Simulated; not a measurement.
# SO2F2: field gradients at two levels of theory

Cell: a Materials Project structure (computed, not necessarily an observed phase).

```cif
data_SO2F2
_symmetry_space_group_name_H-M 'P4_12_12'
_symmetry_Int_Tables_number 92
_cell_length_a 5.1171
_cell_length_b 5.1171
_cell_length_c 11.3039
_cell_angle_alpha 90.000
_cell_angle_beta 90.000
_cell_angle_gamma 90.000
loop_
_atom_site_label
_atom_site_type_symbol
_atom_site_symmetry_multiplicity
_atom_site_Wyckoff_symbol
_atom_site_fract_x
_atom_site_fract_y
_atom_site_fract_z
S S 4 a 0.9199 0.9199 0.5000
O O 8 b 0.9902 0.6697 0.4607
F F 8 b 0.6183 0.4929 0.1548
```

One atom of each set is listed.

First run. The numbers come from a DFT calculation (PBE, plane waves and PAW, scalar-relativistic, 420 eV cutoff, Γ-centred 5×5×2 k-points, Fermi–Dirac smearing 0.02 eV).

| site | V_zz (10²¹ V/m²) | η |
| --- | --- | --- |
| S | -11.03 | 0.26 |
| O | 11.26 | 0.20 |
| F | 24.3 | 0.09 |

Second run. The same atoms and settings, except that the functional is r2SCAN and the cutoff is 500 eV.

Task: Given the first result, estimate the second.

Result: 

```
site    V_zz     η  change of V_zz
   S  -11.78  0.28           -0.75
   O   11.64  0.20           +0.38
   F    25.2  0.09           +0.89
```

The largest change of V_zz is on F, from 24.3 to 25.2. In per cent, |V_zz| changes by +7 on S, +3 on O, +4 on F (all sites that start above 0.5).

For the first run: At this cell the PBE pressure is 6 GPa, so with PBE the cell would grow if it were relaxed. The entry's cell may itself be off. The largest force is 1.4 eV/Å, so the atoms aren't at the calculated equilibrium and relaxing them would move these values.
For the second run: The largest force is 0.7 eV/Å, so the atoms aren't at the calculated equilibrium and relaxing them would move these values.

Time and hardware: of two timed runs behind this (inputs of 20 atoms), the shorter took 45 s of wall time and the longer 81 s, on one thread of Intel Xeon Platinum 8488C (Sapphire Rapids). Launch command: `dft run input.yaml --threads 1 --pin off --max-ram 2560MiB --backend cpu --events-out ev --progress --plain --runs-dir out`. The hosts were shared, so the times are rough. The program was a development build.
